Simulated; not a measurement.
# YSb (Fm-3m): notebook

The runs below take YSb through single point, relaxation of cell and atoms, with PBE, PBE+D3(BJ), PBE+D4.

Program: an electronic-structure code. These are calculated values, not measurements. Logs are shortened: lines on timing, memory, paths and dates and some standing lists are left out, and cuts for length are marked.

## (1) The structure

The structure is cubic, space group Fm-3m (No. 225). Conventional cell: a = 6.190 Å, b = 6.190 Å, c = 6.190 Å, α = 90.00°, β = 90.00°, γ = 90.00°. Around Sb (site symmetry m-3m) lie 6 Y at 3.10 Å. Around Y (site symmetry m-3m) lie 6 Sb at 3.10 Å.

## (2) Single point, PBE

File input.yaml:

```yaml
crystal:
  lattice:
    - [0.0, 3.095, 3.095]
    - [3.095, 0.0, 3.095]
    - [3.095, 3.095, 0.0]
  atoms:
    - { symbol: Sb, position: [0.0, 0.0, 0.0] }
    - { symbol: "Y", position: [0.5, 0.5, 0.5] }
hamiltonian:
  xc: pbe
  pseudopotentials: { kind: paw }
kpoints:
  mp_grid: { grid: [8, 8, 8] }
scf:
  occupations: { method: gaussian, width: 0.028 }
output:
  forces: true
  stress: true
  eigenvalues: true
```

Potentials or basis: built-in PAW.

Launch:

```console
> dft run input.yaml --threads 2 --pin off --max-ram 5632MiB --backend cpu --events-out ev --progress --plain --runs-dir out
```

Log:

```text
Warning: RAYON_NUM_THREADS=2 ignored (pool sized by the plan → 2); use --threads N
Engine: dft, x86_64-unknown-linux-gnu
Pseudopotentials: kind: paw
Pseudopotential: Sb, paw, valence charge 15, recommended cutoff 420 eV (normal), Sb.paw
Pseudopotential: Y, paw, valence charge 11, recommended cutoff 420 eV (normal), Y.paw
Functional definition: PBE
  parameter kappa = 0.804
  parameter beta = 0.06672455060314922
  exchange = pbe_x(kappa = kappa, mu = beta*pi^2/3)
  correlation = pbe_c(beta = beta)
Crystal: 2 atoms, lattice volume = 59.294 Å³
Basis set: ecut = 420 eV, 1139 PW (Γ), exchange–correlation on 60×60×60 points (8 copies of the dense FFT grid, shifted against one another)
Bands: 17, of which v1, the nominal top of the filled ones, is band 13 counted from 1 (12 counted from 0)
Symmetry: 48 space group operations
Space group: Fm-3m (ITA 225), of the structure as read, at distance tolerance 3.9e-5 Å
k-points: 29 of 512
Non-local potential: Sb, projectors of the file, l = 0: 2, l = 1: 2, l = 2: 2, l = 3: 2
Non-local potential: Y, projectors of the file, l = 0: 3, l = 1: 2, l = 2: 2, l = 3: 1
PAW form: soft (Blöchl's): semilocal exchange-correlation on the pseudo side does not see the compensation charge
PAW one-centre angular grid: Sb, 590 points (default); XC on 64 Gauss nodes
PAW one-centre angular grid: Y, 590 points (default); XC on 64 Gauss nodes
Initial density: superposition of atomic densities (neutral atoms: chi_scale 0, normalization atom), corrected by the library's trained network
Initial wavefunctions: pseudopotential atomic-orbital guess
Functional: x = pbe(κ = 0.804, μ = 0.2195149727645171), c = pbe(β = 0.06672455060314922)
SCF iter   1: F=—  HF=-10335.519587 eV  |F-HF|=—  |Δ(HF+E_count)|=         —  Δρ=1.18e-3  dr2=9.95e-4  ethr=1.77e-3  ⟨swp⟩=6.0  Hψ=2516  notcnv=0
preconditioner: auto → Kerker (q_TF=auto, 2.378 Å⁻¹)  [metal: Δε(μ)=0.000 eV  Ē_g=6.417 eV  σ=0.028 eV  W_gap=0.00  n_scr=14 (ndim 8)  ℏωp=13.6 eV  f_vac=0.000  D(μ)=0.94/eV (n_scr^D=0)]
SCF iter   2: F=—  HF=-10335.518688 eV  |F-HF|=—  |Δ(HF+E_count)|=   8.99e-4  Δρ=5.83e-4  dr2=1.69e-4  ethr=3.83e-6  ⟨swp⟩=2.4  Hψ=1125  notcnv=0
SCF iter   3: F=—  HF=-10335.518726 eV  |F-HF|=—  |Δ(HF+E_count)|=   3.78e-5  Δρ=2.86e-4  dr2=4.37e-5  ethr=6.52e-7  ⟨swp⟩=3.0  Hψ=880  notcnv=0
SCF iter   4: F=—  HF=-10335.518748 eV  |F-HF|=—  |Δ(HF+E_count)|=   2.25e-5  Δρ=7.50e-5  dr2=2.87e-6  ethr=1.68e-7  ⟨swp⟩=2.0  Hψ=681  notcnv=0
SCF iter   5: F=—  HF=-10335.518749 eV  |F-HF|=—  |Δ(HF+E_count)|=   3.82e-7  Δρ=1.69e-5  dr2=2.57e-7  ethr=1.10e-8  ⟨swp⟩=2.0  Hψ=839  notcnv=0
SCF iter   6: F=-10335.518749 eV  HF=-10335.518749 eV  |F-HF|=2.29e-9  |Δ(HF+E_count)|=   3.83e-8  Δρ=4.61e-6  dr2=1.19e-8  ethr=3.85e-10  ⟨swp⟩=5.7  Hψ=1871  notcnv=0
SCF 1 converged in 6 iterations: F = -10335.518749 eV  dr2 = 1.19e-8
SCF converged after 6 iterations
Free energy (F): -10335.518749 eV
Harris-Foulkes:  -10335.518749 eV  (|F-HF|=2.29e-9)
Internal energy: -10335.518378 eV  (E = F + TS)
E sigma→0 (E₀):  -10335.518564 eV
Entropy (-TS):   -0.000370 eV (-0.185 meV/atom)
Fermi energy:    9.999309 eV
--- Per-component energies (eV) ---
  E_band       = -271.606348
  E_kinetic    = 513.267772
  E_local      = -2216.123895  (includes V_loc(G=0)·N_el)
  E_nonlocal   = 413.012454
  E_hartree    = 932.929742
  E_xc         = -312.740607
  E_vxc        = -296.736774  (∫ρ·V_xc dr)
  E_paw        = -7402.427855  (= ΣΔE_a)
  E_vpaw       = -550.889980  (= ΣTr[D̂ρ^β])
  E_aug_tail   = 0.000002  (compensation charges beyond the density's cutoff)
  E_ewald      = -2263.435992
  E_smearing   = -0.000370  (= −TS)
  E_closure    = -0.000000  (closes the sum)
  Σ components = -10335.518749   (vs F -10335.518749, Δ=0.00e0)
--- Forces (eV/Å), atoms counted from 1 ---
  atom   1  Sb    -0.00000000     0.00000000     0.00000000
  atom   2  Y      0.00000000    -0.00000000    -0.00000000
  max |Σ_I F_I| component: 3.14e-29 eV/Å
--- Stress (GPa, compression-positive) ---
        0.448018       0.000000       0.000000
       -0.000000       0.448018      -0.000000
       -0.000000       0.000000       0.448018
  P = ⅓ Tr σ = 0.4480 GPa (4.480 kbar)
--- Band table (eV; the first three rows and the last of 29) ---
  k-point 0: bands = ["-32.8598", "-17.9551", "-17.9551", "-17.9227", "-17.9227", "-17.9227", "-12.8230", "-12.8230", "-12.8230", "0.1831", "10.7543", "10.7543", "10.7543", "11.1278", "11.1278", "11.1278", "11.7132"]
  k-point 1: bands = ["-32.8591", "-17.9562", "-17.9562", "-17.9227", "-17.9224", "-17.9224", "-12.8377", "-12.8218", "-12.8218", "0.3442", "9.3830", "9.8746", "9.8746", "11.3783", "11.3783", "11.6003", "12.7678"]
  k-point 2: bands = ["-32.8573", "-17.9587", "-17.9587", "-17.9225", "-17.9213", "-17.9213", "-12.8729", "-12.8188", "-12.8188", "0.7836", "7.7133", "8.9904", "8.9904", "11.8581", "11.8691", "11.8691", "14.3497"]
  k-point 28: bands = ["-32.8537", "-17.9585", "-17.9528", "-17.9210", "-17.9210", "-17.9172", "-12.8792", "-12.8792", "-12.8478", "1.5447", "7.6217", "7.6217", "7.7973", "12.3615", "12.3615", "12.7903", "13.5840"]
```

It took 0.38 s on 2 threads of AMD EPYC 9R45 (Zen 5), shared host; peak memory 0.38 GiB.

What came out:

```
Free energy            : -10335.5187 eV
Pressure               : 0.4 GPa
Band gap on the k mesh : none (metal or under the smearing width)
```

Spin-orbit coupling is left out, which matters for the levels of Sb.

## (3) Relaxation of cell and atoms, PBE+D3(BJ)

input.yaml: that of step 2 with these lines changed.

```diff
@@ -11,2 +11,3 @@
   pseudopotentials: { kind: paw }
+  dispersion: d3bj
 kpoints:
@@ -14,3 +15,3 @@
 scf:
-  occupations: { method: gaussian, width: 0.028 }
+  occupations: { method: fermi_dirac, width: 0.05 }
 output:
@@ -18,2 +19,5 @@
   stress: true
-  eigenvalues: true
+relax:
+  f_tol: 0.01
+  max_steps: 40
+  cell: { stress_tol: 0.05 }
```

Potentials or basis: built-in PAW.

Launch:

```console
> dft run input.yaml --threads 2 --pin off --max-ram 5632MiB --backend cpu --events-out ev --progress --plain --runs-dir out
```

Run time: 1.5 s. Hardware: 2 threads of AMD EPYC 9R45 (Zen 5), shared host; peak memory 0.4 GiB.

It converged, with:

```yaml
Free_energy: -10336.3847 eV
Relaxed_volume: 28.73 Å³/atom
Relaxed_cell: a = 4.332 Å, b = 4.332 Å, c = 4.332 Å, α = 60.00°, β = 60.00°, γ = 60.00°
Space_group_after_relaxing_to_0.05_Å: Fm-3m (No. 225)
Energy_gained_by_relaxing: 5.6 meV/atom
Ionic_steps: 5
Pressure_after_relaxing: 0.0 GPa
```

The path:
| step | energy change (eV) | largest force (eV/Å) | volume (Å³) |
| --- | --- | --- | --- |
| 1 | 0.0000 | 0.0000 | 59.29 |
| 2 | -0.0046 | 0.0000 | 56.09 |
| 3 | -0.0114 | 0.0000 | 57.53 |
| 4 | -0.0115 | 0.0000 | 57.47 |
| 5 | -0.0112 | 0.0000 | 57.47 |

Final structure:
```yaml
crystal:
  lattice:
    - [0.00000, 3.06289, 3.06289]
    - [3.06289, 0.00000, 3.06289]
    - [3.06289, 3.06289, 0.00000]
  atoms:
    - { symbol: Sb, position: [0.00000, 0.00000, 0.00000] }
    - { symbol: Y, position: [0.50000, 0.50000, 0.50000] }
```

Caveat: the plane-wave basis is chosen anew once the cell has moved, so the energies of steps on either side of that aren't comparable. Spin-orbit coupling is left out, which matters for the levels of Sb.

## (4) Relaxation of cell and atoms, PBE+D4

input.yaml: that of step 3 with these lines changed.

```diff
@@ -11,3 +11,3 @@
   pseudopotentials: { kind: paw }
-  dispersion: d3bj
+  dispersion: d4
 kpoints:
```

Potentials or basis: built-in PAW.

Launch:

```console
> dft run input.yaml --threads 2 --pin off --max-ram 5632MiB --backend cpu --events-out ev --progress --plain --runs-dir out
```

Log:

```text
Warning: RAYON_NUM_THREADS=2 ignored (pool sized by the plan → 2); use --threads N
Engine: dft, x86_64-unknown-linux-gnu
Pseudopotentials: kind: paw
Pseudopotential: Sb, paw, valence charge 15, recommended cutoff 420 eV (normal), Sb.paw
Pseudopotential: Y, paw, valence charge 11, recommended cutoff 420 eV (normal), Y.paw
Functional definition: PBE
  parameter kappa = 0.804
  parameter beta = 0.06672455060314922
  exchange = pbe_x(kappa = kappa, mu = beta*pi^2/3)
  correlation = pbe_c(beta = beta)
Crystal: 2 atoms, lattice volume = 59.294 Å³
Basis set: ecut = 420 eV, 1139 PW (Γ), exchange–correlation on 60×60×60 points (8 copies of the dense FFT grid, shifted against one another)
Bands: 17, of which v1, the nominal top of the filled ones, is band 13 counted from 1 (12 counted from 0)
Symmetry: 48 space group operations
Space group: Fm-3m (ITA 225), of the structure as read, at distance tolerance 3.9e-5 Å
k-points: 29 of 512
Non-local potential: Sb, projectors of the file, l = 0: 2, l = 1: 2, l = 2: 2, l = 3: 2
Non-local potential: Y, projectors of the file, l = 0: 3, l = 1: 2, l = 2: 2, l = 3: 1
PAW form: soft (Blöchl's): semilocal exchange-correlation on the pseudo side does not see the compensation charge
[... 67 lines left out ...]
  E_band       = -262.325357
  E_kinetic    = 514.354982
  E_local      = -2185.424391  (includes V_loc(G=0)·N_el)
  E_nonlocal   = 413.127950
  E_hartree    = 921.955897
  E_xc         = -313.180851
  E_vxc        = -297.333093  (∫ρ·V_xc dr)
  E_paw        = -7402.486650  (= ΣΔE_a)
  E_vpaw       = -550.962541  (= ΣTr[D̂ρ^β])
  E_aug_tail   = 0.000001  (compensation charges beyond the density's cutoff)
  E_ewald      = -2283.851673
  E_disp       = -0.799110  (pairwise vdW)
  E_smearing   = -0.002606  (= −TS)
  E_closure    = 0.000000  (closes the sum)
  Σ components = -10336.306450   (vs F -10336.306450, Δ=0.00e0)
--- Forces (eV/Å), atoms counted from 1 ---
  atom   1  Sb    -0.00000000    -0.00000000     0.00000000
  atom   2  Y      0.00000000     0.00000000    -0.00000000
  max |Σ_I F_I| component: 1.25e-29 eV/Å
--- Stress (GPa, compression-positive) ---
        0.000109      -0.000000      -0.000000
       -0.000000       0.000109      -0.000000
       -0.000000      -0.000000       0.000109
  P = ⅓ Tr σ = 0.0001 GPa (0.001 kbar)
--- Relaxed structure (4 steps of the walk, 4 accepted, 1 SCFs on fresh bases) ---
  F+E_penalty+E_count = -10336.30644971 eV   max|allowed force component| = 7.428e-30 eV/Å   (the final SCF, on the basis selected at the relaxed cell)
  cell:  # Å, volume = 57.7182 Å³
    - [-1.7833802115134553e-34, 3.067333346485707, 3.067333346485707]
    - [3.067333346485707, 6.623983642764269e-34, 3.067333346485707]
    - [3.067333346485707, 3.067333346485707, 1.9107645123358462e-33]
  atoms:
    - { symbol: Sb, position: [8.296951833672086e-35, -1.4519665708913557e-34, -6.22271387526147e-35] }
    - { symbol: Y, position: [0.5, 0.5, 0.5] }
```

It took 1.4 s on 2 threads of AMD EPYC 9R45 (Zen 5), shared host; peak memory 0.4 GiB.

What came out:

```
Free energy                            : -10336.3064 eV
Relaxed volume                         : 28.86 Å³/atom
Relaxed cell                           : a = 4.338 Å, b = 4.338 Å, c = 4.338 Å, α = 60.00°, β = 60.00°, γ = 60.00°
Space group after relaxing (to 0.05 Å) : Fm-3m (No. 225)
Energy gained by relaxing              : 4.2 meV/atom
Ionic steps                            : 5
Pressure after relaxing                : 0.0 GPa
```

Step by step:
| step | energy change (eV) | largest force (eV/Å) | volume (Å³) |
| --- | --- | --- | --- |
| 1 | 0.0000 | 0.0000 | 59.29 |
| 2 | -0.0034 | 0.0000 | 56.51 |
| 3 | -0.0085 | 0.0000 | 57.77 |
| 4 | -0.0085 | 0.0000 | 57.72 |
| 5 | -0.0084 | 0.0000 | 57.72 |

Final structure:
```yaml
crystal:
  lattice:
    - [0.00000, 3.06733, 3.06733]
    - [3.06733, 0.00000, 3.06733]
    - [3.06733, 3.06733, 0.00000]
  atoms:
    - { symbol: Sb, position: [0.00000, 0.00000, 0.00000] }
    - { symbol: Y, position: [0.50000, 0.50000, 0.50000] }
```

Caveat: the plane-wave basis is chosen anew once the cell has moved, so the energies of steps on either side of that aren't comparable. The run has no spin-orbit coupling, so splittings on Sb are missing.

## (5) The runs side by side

| task | level | cell | smearing | pressure (GPa) | relaxed volume (Å³/atom) |
| --- | --- | --- | --- | --- | --- |
| single point | PBE | as given | gaussian 0.028 eV | 0.4 | - |
| relaxation of cell and atoms | PBE+D3(BJ) | relaxed | fermi-dirac 0.05 eV | 0.0 | 28.73 |
| relaxation of cell and atoms | PBE+D4 | relaxed | fermi-dirac 0.05 eV | 0.0 | 28.86 |

Alike in all rows: potentials or basis built-in PAW; no spin polarisation; k mesh 8 × 8 × 8; cutoff (eV) 420.

Caveats: the plane-wave basis is chosen anew once the cell has moved, so the energies of steps on either side of that aren't comparable (some runs).

Total energies depend on the potentials used, so only differences within one code and one set of settings carry meaning.
